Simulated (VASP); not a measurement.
# Settings for AlAs: band structure

AlAs, F-43m (no. 216), 2 atoms in the cell. PBE, spin-orbit coupling; PAW potentials As, Al (PBE set). VASP 6.6.1.

Wanted: band energies at the path's corners within 0.02 eV; smallest gap over path and mesh within 0.01 eV.

What the run is for: bands; Route: fixed density (ICHARG 11).

Band energies at the path's corners: the four highest filled and four next bands alone, counted from the valence top.

POSCAR:
```
AlAs
1.0
    0.0000000000      2.8304000000      2.8304000000
    2.8304000000      0.0000000000      2.8304000000
    2.8304000000      2.8304000000      0.0000000000
As Al
1 1
Direct
    0.7500000000      0.7500000000      0.7500000000
    0.0000000000      0.0000000000      0.0000000000
```

The series start from Plane-wave cutoff (eV): 280; k-point mesh: 6 × 6 × 6; Electronic threshold (eV): 1e-6; Precision mode (PREC): Accurate; Bands in all (NBANDS): 32; Aspherical gradient terms in the spheres (LASPH): yes. Each series keeps the choices made before it, and each single choice may use up half of a tolerance. Times cover all steps of a run.

## Plane-wave cutoff (eV)

| Plane-wave cutoff (eV) | Band energies at the path's corners, largest deviation (eV) | Smallest gap over path and mesh (eV) |
|---|---|---|
| 190 | 0.016 | 1.328 |
| 240 | 0.005 | 1.333 |
| 280 | 0.003 | 1.334 |
| 310 | 0.001 | 1.333 |
| 380 | 0.000 | 1.334 |
| 480 (reference) | 0.000 | 1.334 |

Chosen: 240, the loosest value from which every tighter one stays within half of the tolerance.

## k-point mesh

| k-point mesh | Band energies at the path's corners, largest deviation (eV) | Smallest gap over path and mesh (eV) | Time (s) |
|---|---|---|---|
| 2 × 2 × 2 | 0.222 | 1.166 | 24 |
| 3 × 3 × 3 | 0.076 | 1.273 | 25 |
| 4 × 4 × 4 | 0.028 | 1.312 | 26 |
| 5 × 5 × 5 | 0.011 | 1.327 | 28 |
| 6 × 6 × 6 | 0.004 | 1.333 | 30 |
| 7 × 7 × 7 | 0.002 | 1.335 | 36 |
| 9 × 9 × 9 (reference) | 0.000 | 1.337 | 46 |

Chosen: 6 × 6 × 6.

## Electronic threshold (eV)

| Electronic threshold (eV) | Band energies at the path's corners, largest deviation (eV) | Smallest gap over path and mesh (eV) |
|---|---|---|
| 0.001 | 0.008 | 1.321 |
| 0.0001 | 0.002 | 1.327 |
| 1e-5 | 0.000 | 1.333 |
| 1e-6 | 0.000 | 1.333 |
| 1e-7 (reference) | 0.000 | 1.333 |

Chosen: 1e-5.

## Precision mode (PREC)

| Precision mode (PREC) | Band energies at the path's corners, largest deviation (eV) | Smallest gap over path and mesh (eV) | Time (s) |
|---|---|---|---|
| SingleN | 0.003 | 1.335 | 10 |
| Normal | 0.000 | 1.333 | 13 |
| Accurate (reference) | 0.000 | 1.333 | 20 |

Chosen: SingleN.

## Bands in all (NBANDS)

| Bands in all (NBANDS) | Band energies at the path's corners, largest deviation (eV) | Smallest gap over path and mesh (eV) | Time (s) |
|---|---|---|---|
| 12 | 0.018 | 1.335 | 5.6 |
| 14 | 0.004 | 1.335 | 6.4 |
| 16 | 0.000 | 1.335 | 7.2 |
| 20 | 0.000 | 1.335 | 7.6 |
| 32 | 0.000 | 1.335 | 10 |
| 52 (reference) | 0.000 | 1.335 | 18 |

Chosen: 14.

All of these runs have EDIFF = 1e-5, as chosen above, so part of the differences may be unfinished self-consistency or another electronic state.

## Aspherical gradient terms in the spheres (LASPH)

| Aspherical gradient terms in the spheres (LASPH) | Band energies at the path's corners, largest deviation (eV) | Smallest gap over path and mesh (eV) | Time (s) |
|---|---|---|---|
| yes | 0.000 | 1.335 | 6.4 |
| no | 0.000 | 1.335 | 5.8 |

Chosen: yes; no other choice that stays within half of the tolerance saves 30 % of the time.

## All choices together

| Input | Band energies at the path's corners, largest deviation (eV) | Smallest gap over path and mesh (eV) | Time (s) |
|---|---|---|---|
| the program's defaults (naive) | 0.032 | 1.305 | 14 |
| chosen settings | 0.007 | 1.335 | 6.4 |
| reference settings throughout | 0.000 | 1.338 | 603 |

The tolerance is met.

## The input

INCAR.step1:
```
SYSTEM = AlAs
GGA = PE
LSORBIT = .TRUE.
MAGMOM = 0 0 0 0 0 0
LORBIT = 11
ISMEAR = 0
SIGMA = 0.03
LWAVE = .FALSE.
LCHARG = .TRUE.
NBANDS = 14
PREC = SingleN
LASPH = .TRUE.
LREAL = .FALSE.
ALGO = Normal
EDIFF = 1E-5
NELM = 200
GGA_COMPAT = .FALSE.
ENCUT = 240
EFERMI = MIDGAP
```

INCAR.step2, as INCAR.step1 but for:
```
- LCHARG = .TRUE.
+ LCHARG = .FALSE.
+ ICHARG = 11
```

KPOINTS.step1:
```
Automatic mesh
0
Gamma
  6 6 6
  0 0 0
```

KPOINTS.step2:
```
path GXWKGLUWLK,UX
5
line-mode
reciprocal
 0.0000000000  0.0000000000  0.0000000000  G
 0.5000000000  0.0000000000  0.5000000000  X

 0.5000000000  0.0000000000  0.5000000000  X
 0.5000000000  0.2500000000  0.7500000000  W

 0.5000000000  0.2500000000  0.7500000000  W
 0.3750000000  0.3750000000  0.7500000000  K

 0.3750000000  0.3750000000  0.7500000000  K
 0.0000000000  0.0000000000  0.0000000000  G

 0.0000000000  0.0000000000  0.0000000000  G
 0.5000000000  0.5000000000  0.5000000000  L

 0.5000000000  0.5000000000  0.5000000000  L
 0.6250000000  0.2500000000  0.6250000000  U

 0.6250000000  0.2500000000  0.6250000000  U
 0.5000000000  0.2500000000  0.7500000000  W

 0.5000000000  0.2500000000  0.7500000000  W
 0.5000000000  0.5000000000  0.5000000000  L

 0.5000000000  0.5000000000  0.5000000000  L
 0.3750000000  0.3750000000  0.7500000000  K

 0.6250000000  0.2500000000  0.6250000000  U
 0.5000000000  0.0000000000  0.5000000000  X
```

Commands (each step's output is kept before the next begins):
```
cat potpaw_PBE.64/As/POTCAR potpaw_PBE.64/Al/POTCAR > POTCAR
cp INCAR.step1 INCAR
cp KPOINTS.step1 KPOINTS
mpirun -np 1 vasp_ncl > vasp.out
cp INCAR.step2 INCAR
cp KPOINTS.step2 KPOINTS
mpirun -np 1 vasp_ncl > vasp.out
```

Limits: PBE gaps are mostly well below measured ones; 5 points a segment give these numbers, but are too few to draw the bands.

The chosen input took VASP 6.6.1 6.4 s on 1 core (Intel Xeon 6975P-C (Granite Rapids)), a shared host.

## An input that fails: mixing far too strong

What the run shows: internal error in RAD_INT: RHOPS /= RHOAE If you are not a developer, you should not encounter this problem. Please submit a bug report.

Changes against the starting input:
```
- NELM = 200
+ NELM = 68
+ IMIX = 1
+ AMIX = 2.0
+ BMIX = 0.0001
```
